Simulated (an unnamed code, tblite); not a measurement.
## A script for Rb$_{2}$PdCl$_{4}$ (GFN1-xTB)

These are simulated results from tblite 0.8.0, not measurements. The cell began as a database structure and was relaxed with r2SCAN in plane waves (unnamed code). It may be hypothetical. All runs are without spin polarisation.

It is tetragonal, P4/mmm (No. 123); conventional cell a = 7.266 Å, c = 4.339 Å, 32.72 Å³ an atom. Rb is surrounded by 8 Cl at 3.37 Å; Pd is surrounded by 4 Cl at 2.32 Å; Cl is surrounded by 1 Pd at 2.32 Å and 4 Rb at 3.37 Å.

tblite solves periodic systems at the zone centre alone, so the script builds a cluster of 2×2×2 conventional cells (56 atoms), which folds in a coarse mesh of k points.

Input script:

```python
import json
from ase import Atoms
from ase.build import make_supercell
from ase.units import Bohr, GPa, Hartree
from tblite.interface import Calculator

atoms = Atoms(['Rb', 'Rb', 'Pd', 'Cl', 'Cl', 'Cl', 'Cl'],
              cell=[[7.2656057, 0.0, 0.0], [0.0, 7.2656057, 0.0], [0.0, 0.0, 4.33878462]],
              scaled_positions=[[0.0, 0.5, 0.5], [0.5, 0.0, 0.5], [0.0, 0.0, 0.0], [0.225934281, 0.225934281, 0.0], [0.774065719, 0.774065719, 0.0], [0.774065719, 0.225934281, 0.0], [0.225934281, 0.774065719, 0.0]],
              pbc=True)
cluster = make_supercell(atoms, [[2, 0, 0], [0, 2, 0], [0, 0, 2]])
calc = Calculator('GFN1-xTB', cluster.numbers, cluster.positions / Bohr, lattice=cluster.cell[:] / Bohr, periodic=cluster.pbc)
calc.set('temperature', 0.02 / Hartree)
calc.set('max-iter', 150)
res = calc.singlepoint()
levels = res.get('orbital-energies') * Hartree
nv = round(res.get('orbital-occupations').sum() / 2)
cells = len(cluster) // len(atoms)
out = {'energy_per_cell': res.get('energy') * Hartree / cells, 'homo': levels[nv - 1], 'lumo': levels[nv],
       'stress': (-res.get('virial') * Hartree / cluster.get_volume() / GPa).tolist(), 'charges': res.get('charges')[:len(atoms)].tolist(), 'electrons': 2 * nv / cells}
json.dump(out, open('results.json', 'w'))
for key, value in out.items():
    print(key, value)
```

Command: `python run.py`.

The log:

```
------------------------------------------------------------
  cycle        total energy    energy error   density error
------------------------------------------------------------
      1     -180.4847695015  -1.8028020E+02   6.1791674E-01
      2     -174.4684762146   6.0162933E+00   3.8260096E-01
      3      1597.683847971   1.7721523E+03   1.9298425E+00
      4     -179.9061964280  -1.7775900E+03   6.3795796E-02
      5     -179.8554745967   5.0721831E-02   4.9016248E-02
      6     -180.4943651990  -6.3889060E-01   2.9867860E-02
      7     -180.6425774178  -1.4821222E-01   1.4321490E-02
      8     -180.6912725342  -4.8695116E-02   8.0671803E-03
      9     -180.7151737971  -2.3901263E-02   2.1165225E-03
     10     -180.7160150641  -8.4126703E-04   6.0928624E-04
     11     -180.7160416440  -2.6579863E-05   1.8016704E-04
     12     -180.7160480730  -6.4290342E-06   1.0627376E-04
     13     -180.7160506412  -2.5681545E-06   7.1925897E-06
     14     -180.7160506442  -3.0367175E-09   4.9225611E-07
------------------------------------------------------------

energy_per_cell -614.6917768598507
homo 13.256741729748612
lumo 14.817076021562533
stress [[-3.5004549910290526, 0.00045359841337781585, -0.0005828693832945015], [0.00045359841337779867, -3.5004549910290943, -0.0005828693832759035], [-0.0005828693832945136, -0.0005828693832759036, -2.525707095030337]]
charges [0.6564968003852143, 0.6564968003852137, 0.16762907960903306, -0.36954247854777833, -0.3705129864670382, -0.37002641068245684, -0.37002641068246356]
electrons 40.0
```

The cycle table is in hartree for the whole cluster, and the lines after it are in eV (the energy for one cell). The printed stress is in GPa and positive in compression, and the pressure is its mean diagonal.

GFN1-xTB gives a gap of 1.56 eV. On the same cell, plane-wave PBE (unnamed code, 4×4×6 k points and the special points) gives a gap of 1.61 eV and r2SCAN a gap of 1.91 eV; on shared hosts these took about 14 and 34 core-seconds on the 7-atom cell. Semilocal gaps usually lie below measured ones. xTB was fitted to molecules, so gaps, charges and pressures of solids can be far off, and the gap also depends on the size of the cluster.

The same script was run on cells scaled at fixed shape and fractional coordinates:

```csv
volume (Å³/atom),energy (meV/atom),"pressure (GPa, positive in compression)",gap (eV)
28.79,-45.4,-0.17,1.98
30.76,-31.8,-1.95,1.75
32.72,0.0,-3.18,1.56
34.68,44.5,-4.04,1.39
36.65,98.0,-4.65,1.25
```

The minimum lies beyond the smallest of these volumes.

xTB was fitted mostly to molecules, and a small cluster samples few k points, so gaps, pressures and kinks along a curve can be far from a solid's.

The runs are scalar-relativistic, without spin-orbit coupling.
